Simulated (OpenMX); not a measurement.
PbO (Litharge) under changes of volume

One of the cells (19.940 Å³/atom); the others are scaled copies at fixed shape and fractional positions:

```
CELL_PARAMETERS angstrom
3.99000 0.00000 0.00000
0.00000 3.99000 0.00000
0.00000 0.00000 5.01000
ATOMIC_POSITIONS crystal
Pb 0.50000 0.00000 0.76000
Pb 0.00000 0.50000 0.24000
O 0.50000 0.50000 0.00000
O 0.00000 0.00000 0.00000
```

| Quantity | Value |
| --- | --- |
| Program | OpenMX 3.8.5 |
| Functional | PBE |
| Potentials or basis | OpenMX 2013 PBE set, Pb8.0-s3p2d2, O6.0-s2p2, fixed grid of 54 × 54 × 70 points |
| k mesh | 7 × 7 × 7 |
| Occupations | fermi-dirac, width 0.05 eV |
| Spin | no spin polarisation |

```csv
volume (Å³/atom),energy over the lowest point (meV/atom),gap on the mesh (eV),largest force (eV/Å)
18.744,113.83,1.15,1.832
19.142,81.32,1.20,1.486
19.541,55.01,1.24,1.150
19.940,?,?,?
20.339,18.51,1.31,0.567
20.738,7.23,1.34,0.312
21.136,0.00,1.36,0.064
```

Q: What does the run at 19.940 Å³/atom give?

A: Energy over the lowest point 34.25 meV/atom; gap on the mesh 1.28 eV; largest force 0.856 eV/Å.

Worked out: A Birch-Murnaghan fit of order 3 (a polynomial in V^(-2/3)) to the other rows has no minimum within the range. It gives 34.25 meV/atom at 19.940 Å³/atom, against the run's 34.25. A parabola through the other rows of the gap, of slope 1.73 eV per unit of ln V there, gives 1.28 eV, against the run's 1.28.

Energies are extrapolated to zero smearing.

Caveats: the basis has few d functions beyond the semicore shells, which can make volumes several per cent too large; spin-orbit coupling is left out, which as a rule narrows the gap of such compounds by several tenths of an eV; an odd mesh through Γ misses points on the zone boundary, where band edges often lie; the basis of atomic orbitals isn't converged, which shifts pressures, moduli and gaps; forces of over 1 eV/Å show positions far from the minimum, so gaps and moduli don't describe the material at rest (some runs).

Run times: 7 timed runs behind this (PBE single point; inputs of 4 atoms) needed 2.7 to 3.5 min of wall time each (median 3 min), on one thread of Intel Xeon 6975P-C (Granite Rapids). Launch command: `openmx PbO.dat -nt 1 > PbO.std`. The hosts were shared with other jobs, which can slow a run.
